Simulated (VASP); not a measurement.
**Be8H15O16 (a cell with a defect): single point with PBEsol**

Crystal: Be8H15O16 (a cell with a defect).

```xyz
39
Lattice="-4.5099 -4.6575 0.0000 4.5099 -4.6575 0.0000 0.0000 0.0000 7.0281" Properties=species:S:1:pos:R:3 pbc="T T T"
Be    0.1355   -8.2836    6.3685
Be   -1.9291   -5.4806    2.5921
Be    2.0167   -3.3637    0.7359
Be    0.1788   -1.3871    4.6597
Be   -0.2837   -3.9087    5.8959
Be    2.4402   -5.2684    2.5292
Be   -2.5981   -3.4424    0.9271
Be   -0.0747   -6.0465    4.4304
H    -1.5403   -6.5556    6.4346
H    -1.4779   -7.4968    3.2663
H    -3.6106   -5.9456    0.7622
H     1.1397   -4.2461    4.2836
H    -1.9904   -4.9946    4.8447
H     3.8753   -4.1570    1.6798
H    -0.1011   -1.3406    2.5380
H     1.8988   -2.7444    5.5092
H    -1.2001   -2.0987    6.8024
H     0.8780   -5.1599    0.5452
H    -3.7815   -4.4194    3.8497
H     3.0133   -5.0156    5.1143
H    -0.4159   -4.1012    1.4343
H     0.7723   -6.4545    1.4815
H     1.6282   -6.8202    5.4353
O    -0.8508   -6.6192    3.1760
O    -1.4227   -7.5291    6.6180
O    -3.0902   -5.2271    3.8261
O     0.7953   -4.3981    0.0600
O    -0.9535   -5.1113    5.3321
O     2.8159   -4.0914    1.7001
O     1.3274   -1.9992    1.3249
O     0.8698   -2.7027    5.4431
O    -0.7934   -1.2799    3.3301
O    -1.3579   -3.0652    6.7649
O     1.3083   -5.0131    3.6808
O    -3.6485   -4.1371    0.5068
O     3.9175   -5.1169    5.4939
O    -1.2834   -4.3908    1.9516
O     1.7787   -6.7002    1.7783
O     0.7735   -7.1950    5.1774
```

| Quantity | Value |
| --- | --- |
| Program | VASP 6.6.1 |
| Task | single point |
| Functional | PBEsol |
| Potentials or basis | VASP PAW PBE potentials, release 64 (Be, H, O) |
| Cutoff | 520 eV |
| k mesh | 2 × 2 × 2 |
| Occupations | fermi-dirac, width 0.05 eV |
| Spin | no spin polarisation |
| Dipole correction | no |
| Charge | -1 |
| Further INCAR settings | LREAL = Auto; ALGO = Fast; EDIFF = 1e-07; NBANDS = 88; NELECT = 128.0 |

```
Largest force          : 7.872 eV/Å
Band gap on the k mesh : 4.02 eV, indirect (least direct gap 4.10 eV)
```

Forces on the atoms (eV/Å):
```
Be  -2.151  0.396 -1.912
Be  -1.032 -2.507  0.591
Be  -1.888  2.223 -2.385
Be   1.234 -1.651 -1.738
Be   1.116  1.928  2.906
Be  -1.126 -3.114  2.329
Be   6.940  3.013  2.175
Be   1.490 -0.321 -0.984
H    0.831 -0.311  0.363
H    2.145  2.498 -0.454
H    0.718 -0.364  0.210
H    0.434  0.419 -0.808
H    1.885 -0.188  0.376
H   -1.875  0.692 -1.076
H   -1.130 -0.805  1.612
H   -1.461 -0.518  0.380
H    0.284 -0.148  0.004
H    0.300 -3.824  1.616
H    2.393 -1.415 -0.366
H    0.352  0.261  0.098
H   -2.082 -0.853  1.099
H    2.688 -1.006  1.575
H    0.575 -0.350  0.105
O   -3.110 -2.270  0.089
O    0.498  0.356 -0.566
O   -0.268  2.303  0.886
O    0.757  3.473 -1.113
O   -2.686 -0.642 -1.834
O    3.900 -1.188  1.848
O    0.188  0.682  0.857
O   -0.761  0.519 -2.325
O    1.300 -0.469 -3.091
O   -0.967  0.817 -0.489
O   -1.093 -0.215  1.263
O   -4.752 -3.069 -0.858
O   -0.970  2.105  2.637
O    1.479  2.741 -2.274
O   -3.263  1.582 -1.521
O   -0.889 -0.780  0.774
```

Levels at points of the mesh, in eV from the valence-band top:
| k point | band 61 | band 62 | band 63 | band 64 | band 65 | band 66 | band 67 | band 68 |
| --- | --- | --- | --- | --- | --- | --- | --- | --- |
| (0.00, 0.00, 0.00) | -0.53 | -0.30 | -0.17 | -0.08 | 4.02 | 6.18 | 6.54 | 6.78 |
| (0.50, 0.00, 0.00) | -0.50 | -0.40 | -0.27 | -0.08 | 5.15 | 5.46 | 6.59 | 6.77 |
| (0.00, 0.50, 0.00) | -0.46 | -0.30 | -0.21 | -0.13 | 5.05 | 5.55 | 6.33 | 7.00 |
| (0.50, 0.50, 0.00) | -0.58 | -0.43 | -0.32 | -0.08 | 5.70 | 5.78 | 6.15 | 6.69 |
| (0.00, 0.00, 0.50) | -0.54 | -0.32 | -0.28 | -0.09 | 4.96 | 5.26 | 6.65 | 6.67 |
| (0.50, 0.00, 0.50) | -0.53 | -0.37 | -0.29 | -0.08 | 5.42 | 5.80 | 6.26 | 6.57 |
| (0.00, 0.50, 0.50) | -0.56 | -0.27 | -0.22 | -0.09 | 5.50 | 5.78 | 6.07 | 6.54 |
| (0.50, 0.50, 0.50) | -0.52 | -0.35 | -0.30 | 0.00 | 5.92 | 6.03 | 6.43 | 6.73 |

Wall time 7.2 min on 1 thread of AMD EPYC 7R43 64-Core Processor (Zen 3), on a shared host, peak memory 0.39 GiB.

Caveat: the k mesh is coarse (spacing up to 0.48 Å⁻¹), so the values aren't converged; the cell carries a net charge on a neutralising background, which shifts energy and pressure; the cell is charged against a uniform background, so pressure and absolute levels hang on convention; the PAW data sets were made with another functional, which shifts forces and pressure a little. As with any semilocal functional, this PBEsol gap is likely too small.
